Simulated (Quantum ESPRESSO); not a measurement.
# Sn2Pt under changes of volume

One of the cells (22.102 Å³/atom); the others are scaled copies at fixed shape and fractional positions:

```
Pt Sn
1.0
     0.00000    3.21250    3.21250
     3.21250    0.00000    3.21250
     3.21250    3.21250    0.00000
Pt Sn
1 2
Direct
  0.00000 0.00000 0.00000
  0.75000 0.75000 0.75000
  0.25000 0.25000 0.25000
```

```yaml
Program: Quantum ESPRESSO 7.5
Functional: PBE
Potentials_or_basis: SSSP 1.3 efficiency PBE
Cutoff: 816 eV
Density_cutoff: 6531 eV
k_mesh: 7 × 7 × 7
Occupations: fermi-dirac, width 0.05 eV
Spin: no spin polarisation
```

| volume (Å³/atom) | energy over the lowest point (meV/atom) | pressure (GPa) |
| --- | --- | --- |
| 20.776 | 115.51 | 15.5 |
| 21.218 | ? | ? |
| 21.660 | 47.14 | 9.1 |
| 22.102 | 25.42 | 6.4 |
| 22.544 | 10.81 | 4.0 |
| 22.986 | 2.59 | 1.9 |
| 23.428 | 0.00 | 0.0 |

Problem. What does the run at 21.218 Å³/atom give?

Solution. Energy over the lowest point 76.87 meV/atom; pressure 12.2 GPa.

Worked out: A Birch-Murnaghan fit of order 3 (a polynomial in V^(-2/3)) to the other rows has its minimum at 23.42 Å³/atom with B0 = V·E''(V) = 97 GPa and B' = 5.0. It gives 76.84 meV/atom at 21.218 Å³/atom, against the run's 76.87, and -dE/dV = 12.3 GPa, against 12.2.

Energies are extrapolated to zero smearing.

Time and hardware: 7 timed runs behind this (PBE single point; inputs of 3 atoms) needed 64 to 71 s of wall time each (median 67 s), on one thread of Arm Neoverse V1. Launch command: `OMP_NUM_THREADS=1 pw.x -in pw.in > pw.out`. The hosts were shared, so the times are rough.
